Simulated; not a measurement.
MnI2: the effect of functional

Crystal: MnI2.

```
I Mn
1.0
     4.18755    0.00000    0.00000
    -2.09378    3.62653    0.00000
     0.00000    0.00000    6.86517
I Mn
2 1
Cartesian
  2.0938 1.2088 5.1489
  0.0000 2.4177 1.7163
  0.0000 0.0000 0.0000
```

The cell isn't the ideal one: volume scaled by 1.02.

Alike in all runs:

```yaml
Program: an electronic-structure code
Task: single point
Potentials_or_basis: built-in PAW
k_mesh: 7 × 7 × 4
Occupations: fermi-dirac, width 0.05 eV
Spin: collinear spin, ferromagnetic start
Starting_moments: "[0.0, 0.0, 4.0] μB"
```

| functional | cutoff | gap on the mesh (eV) | pressure (GPa) | largest force (eV/Å) |
| --- | --- | --- | --- | --- |
| r2SCAN | 500 eV (not typed: the program's choice for these potentials) | ? | ? | ? |
| LDA | 420 eV (not typed: the program's choice for these potentials) | 0.95 | -4.4 | 0.73 |
| PBEsol | 420 eV (not typed: the program's choice for these potentials) | 1.18 | -3.0 | 0.61 |

What does the run with functional r2SCAN give?

gap on the mesh 2.20 eV; pressure -1.2 GPa; largest force 0.44 eV/Å.

Caveats: odd divisions of the mesh miss points on the zone boundary, where band edges often lie, so the gap on the mesh can be too wide; spin-orbit coupling is left out, which moves the levels of the heavy elements; the cell's inner coordinates are idealised or old, which leaves forces on the atoms; the PAW data sets come from PBE, with cores solved anew for the run's functional, which leaves a small shift of forces and pressure; the magnetic or orbital state may not be the lowest (some runs); this functional lacks dispersion, which binds the layers, so the pressure and a relaxed spacing across them are unreliable (some runs).

A k mesh can miss the band edges.

Runs at the PBE level aren't shown here.

Wall-clock times with 3 atoms in the input: LDA single point, 9.1 s; PBEsol single point, 9.8 s; r2SCAN single point, 22 s. They ran on 2 threads of Intel Xeon at 2.7 GHz. Launch command: `dft run input.yaml --threads 2 --pin off --max-ram 5632MiB --backend cpu --events-out ev --progress --plain --runs-dir out`. The times give a sense of scale, and aren't a controlled comparison. The hosts were shared, and the program was a development build.
